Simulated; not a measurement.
Band structure of MoIr

```
CELL_PARAMETERS angstrom
4.42900 0.00000 0.00000
0.00000 2.75200 0.00000
0.00000 0.00000 4.80400
ATOMIC_POSITIONS crystal
Mo 0.25000 0.00000 0.16700
Mo 0.75000 0.00000 0.83300
Ir 0.25000 0.50000 0.66700
Ir 0.75000 0.50000 0.33300
```

Atoms are numbered in the order listed.

The geometry is COD entry 1523679, unchecked; take it as a test cell.

No spin–orbit coupling, which matters for the heavy atoms here.

Method: DFT, PBE, all-electron LAPW, scalar-relativistic.

Settings: a Γ-centred 8×13×8 k mesh, Fermi–Dirac smearing of 0.03 eV, basis error target 1 meV/atom, no spin polarisation.

Points in fractions of the reciprocal vectors of this cell: Γ (0, 0, 0), X (0.5, 0, 0), S (0.5, 0.5, 0), Y (0, 0.5, 0), Z (0, 0, 0.5), U (0.5, 0, 0.5), R (0.5, 0.5, 0.5), T (0, 0.5, 0.5). The path joins them by straight lines in the order Γ–X–S–Y–Γ–Z–U–R–T; legs that retrace an earlier one aren't tabulated. Energies are in eV from the Fermi level.

Task: Is there a gap?

Result: none: bands cross the Fermi level, a metal.

Task: List the levels between -8 and 6 eV at the symmetry points.

Result: 
Γ: -6.60, -6.12, -5.50, -5.46, -2.65, -2.53, -2.31 (×2), -1.97, -1.62, -1.34, -1.16, -1.01, -0.88, -0.44, 0.97, 2.46, 2.56, 2.92, 3.43, 3.55, 5.07
X: -7.11 (×2), -5.82 (×2), -4.66 (×2), -2.64 (×2), -2.45 (×2), -1.96 (×2), -0.85 (×2), 0.74 (×2), 1.57 (×2), 2.03 (×2), 3.29 (×2), 4.04 (×2)
S: -5.31 (×2), -5.22 (×2), -3.67 (×2), -3.54 (×2), -2.86 (×2), -1.93 (×2), -1.33 (×2), -0.03 (×2), 1.99 (×2), 3.53 (×2), 5.14 (×2)
Y: -5.34, -5.25, -4.98, -4.79, -4.38, -4.32, -3.74, -3.53, -3.23, -2.67, -2.25, -1.28, -1.15, -0.82, -0.11, 1.41, 1.96, 2.15, 3.32, 3.36, 3.89, 5.72
Z: -7.48, -6.48, -5.40, -5.31, -4.29, -3.86, -3.05, -2.77, -2.23, -2.09, -1.81, -1.62, -1.26, -1.11, -0.83, -0.81, -0.75, 0.89, 1.22, 1.62, 2.71, 3.61
U: -6.34 (×2), -4.98 (×2), -4.24 (×2), -3.37 (×2), -2.37 (×2), -1.72 (×2), -1.64 (×2), -0.85 (×2), 1.30 (×2), 1.73 (×2), 2.58 (×2), 3.25 (×2)
R: -6.30 (×2), -6.07 (×2), -4.42 (×2), -4.41 (×2), -1.04 (×2), 0.26 (×2), 0.45 (×2), 1.20 (×2), 2.11 (×2), 3.44 (×2), 4.01 (×2), 4.44 (×2)
T: -6.11, -6.04, -6.00, -5.59, -5.28, -5.12, -3.35, -2.82, -1.95, -1.78, -1.47, -1.16, -1.00, -0.41, 1.90, 2.22, 2.36, 3.40, 3.68, 3.86, 4.62, 5.73, 5.89

The run behind this (4 atoms in its input) took 7 min of wall time on one thread (processor not recorded). Launch command: `dft run input.yaml --threads 1 --pin off --max-ram 3072MiB --backend cpu --events-out ev --progress --plain --runs-dir out`. The program was a development build.
